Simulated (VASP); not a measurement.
**CrAgS2 under changes of volume**

One of the cells (18.441 Å³/atom); the others are scaled copies at fixed shape and fractional positions:

```
Ag Cr S
1.0
     1.76028    1.01630    6.87221
    -1.76028    1.01630    6.87221
     0.00000   -2.03260    6.87221
Ag Cr S
1 1 2
Direct
  0.84400 0.84400 0.84400
  0.00000 0.00000 0.00000
  0.26590 0.26590 0.26590
  0.72870 0.72870 0.72870
```

| Item | Value |
| --- | --- |
| Program | VASP 6.6.1 |
| Functional | PBE |
| Potentials or basis | VASP PAW PBE potentials, release 64 (Ag, Cr_pv, S) |
| Cutoff | 520 eV |
| k mesh | 9 × 9 × 9 |
| Occupations | fermi-dirac, width 0.05 eV |
| Spin | collinear spin, ferromagnetic start |
| Starting moments | [0.0, 3.0, 0.0, 0.0] μB |

```tsv
volume (Å³/atom)	energy over the lowest point (meV/atom)	pressure (GPa)	gap on the mesh (eV)	largest force (eV/Å)
16.995	28.54	7.5	0.50	0.505
17.357	?	?	?	?
17.718	5.03	2.9	0.67	0.476
18.441	0.00	-0.7	0.82	0.579
18.803	3.22	-2.2	0.80	0.626
19.164	9.74	-3.6	0.78	0.670
```

Q: What does the run at 17.357 Å³/atom give?

A: Energy over the lowest point 14.21 meV/atom; pressure 5.1 GPa; gap on the mesh 0.59 eV; largest force 0.464 eV/Å.

Worked out: A Birch-Murnaghan fit of order 3 (a polynomial in V^(-2/3)) to the other rows has its minimum at 18.30 Å³/atom with B0 = V·E''(V) = 86 GPa and B' = 4.6 at fixed shape and positions, which overstates the stiffness. It gives 14.19 meV/atom at 17.357 Å³/atom, against the run's 14.21, and -dE/dV = 5.2 GPa, against 5.1. A parabola through the other rows of the gap, of slope 4.9 eV per unit of ln V there, gives 0.61 eV, against the run's 0.59.

Energies are extrapolated to zero smearing.

Caveats: an odd mesh through Γ misses points on the zone boundary, where band edges often lie; a cell with one magnetic atom can't hold antiferromagnetic order, which such compounds often take. Spin-orbit coupling on Ag is left out.

Cost: 6 timed runs behind this (PBE equation of state; inputs of 4 atoms) took 11 to 12 min of wall time each (median 12 min), on one MPI rank of Intel Xeon 6975P-C (Granite Rapids). Launch command: `mpirun -np 1 vasp_std > vasp.out`. The hosts were shared with other jobs.
